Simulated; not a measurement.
CsH:

```
CELL_PARAMETERS angstrom
3.81841 0.00000 0.00000
0.00000 3.81841 0.00000
0.00000 0.00000 3.81841
ATOMIC_POSITIONS crystal
Cs 0.00000 0.00000 0.00000
H 0.50000 0.50000 0.50000
```

The cell comes from a database or a generator and needn't be the stable form of this composition.

```yaml
Program: an electronic-structure code
Task: single point
Functional: PBE
Potentials_or_basis: built-in PAW
Cutoff: "420 eV (not typed: the program's choice for these potentials)"
k_mesh: 7 × 7 × 7
Occupations: fermi-dirac, width 0.05 eV
Spin: no spin polarisation
```

On this cell: pressure 0.4 GPa; largest force zero by symmetry; band gap on the k mesh 3.07 eV, indirect (least direct gap 3.18 eV).

The same run follows on a disturbed copy (atoms moved at random, drawn with an rms of 0.05 Å):

```
Cs H
1.0
     3.81841    0.00000    0.00000
     0.00000    3.81841    0.00000
     0.00000    0.00000    3.81841
Cs H
1 1
Direct
  0.98351 0.99981 0.99523
  0.50324 0.49346 0.50538
```

Task: What does the disturbed cell give?

Result: The energy moves by +0.7 meV/atom; pressure 0.4 GPa; largest force 0.032 eV/Å; band gap on the k mesh 3.08 eV, indirect (least direct gap 3.18 eV).

Forces on the atoms (eV/Å):
```
Cs   0.027 -0.009  0.014
H   -0.027  0.009 -0.014
```

Caveats: odd divisions of the mesh miss points on the zone boundary, where band edges often lie, so the gap on the mesh can be too wide; spin-orbit coupling is left out, which moves the levels of the heavy elements.

A k mesh can miss the band edges.

Of two timed runs behind this (PBE single point; inputs of 2 atoms), the shorter took 0.88 s of wall time and the longer 6.1 s, on one thread of Intel Xeon at 2.3 GHz. Launch command: `dft run input.yaml --threads 1 --pin off --max-ram 3584MiB --backend cpu --events-out ev --progress --plain --runs-dir out`. The hosts were shared with other jobs. The program was a development build.
